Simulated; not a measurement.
## Deforming Ca2AsI

```
CELL_PARAMETERS angstrom
2.19850 1.26930 7.43000
-2.19850 1.26930 7.43000
0.00000 -2.53861 7.43000
ATOMIC_POSITIONS crystal
Ca 0.23130 0.23130 0.23130
Ca 0.76870 0.76870 0.76870
As 0.50000 0.50000 0.50000
I 0.00000 0.00000 0.00000
```

Atom numbers follow the list: Ca1, Ca2, As3, I4.

The cell is COD entry 1538039, as deposited and not checked against the literature; nothing was relaxed.

No spin–orbit coupling, which matters for the heavy atoms here.

Method: DFT, PBEsol, all-electron LAPW, scalar-relativistic.

Sampling and basis: a Γ-centred 7×7×7 k mesh, Fermi–Dirac smearing of 0.03 eV, basis error target 1 meV/atom, no spin polarisation.

The unchanged cell is at -1.42 GPa.

x, y and z are the Cartesian axes of the cell as listed; fractional coordinates follow a strain, and an engineering shear is twice the off-diagonal strain component.

With this change (equal xy, yz and zx engineering shear strains of -2 %), what becomes of the energy and stress and forces and gap?

Energy change +3 meV/atom; stress change (xx, yy, zz, yz, xz, xy) 0.19, -0.04, 0.07, 0.53, 0.63, 0.62 GPa, compression positive; change of the force on Ca1 (0.102, 0.074, 0.006) eV/Å; gap on the k mesh 1.54 → 1.50 eV.

With this change (equal xy, yz and zx engineering shear strains of -1 %), what becomes of the energy and stress and forces and gap?

Energy change under 1 meV/atom; stress change (xx, yy, zz, yz, xz, xy) 0.07, -0.03, 0.02, 0.26, 0.31, 0.30 GPa, compression positive; change of the force on Ca1 (0.050, 0.036, 0.002) eV/Å; gap on the k mesh 1.54 → 1.52 eV.

With this change (equal xy, yz and zx engineering shear strains of +1 %), what becomes of the energy and stress and forces and gap?

Energy change under 1 meV/atom; stress change (xx, yy, zz, yz, xz, xy) -0.03, 0.06, 0.02, -0.25, -0.29, -0.28 GPa, compression positive; change of the force on Ca1 (-0.048, -0.034, 0.002) eV/Å; gap on the k mesh 1.54 → 1.52 eV.

With this change (equal xy, yz and zx engineering shear strains of +2 %), what becomes of the energy and stress and forces and gap?

Energy change +3 meV/atom; stress change (xx, yy, zz, yz, xz, xy) -0.01, 0.16, 0.07, -0.48, -0.57, -0.55 GPa, compression positive; change of the force on Ca1 (-0.093, -0.066, 0.006) eV/Å; gap on the k mesh 1.54 → 1.50 eV.

Timing: 5 timed runs behind this (inputs of 4 atoms) needed 74 s to 3.4 min of wall time each (median 2.9 min), on one thread of Arm Neoverse V1. Launch command: `dft run input.yaml --threads 1 --pin off --max-ram 4096MiB --backend cpu --events-out ev --progress --plain --runs-dir out`. The hosts were shared with other jobs. The program was a development build.
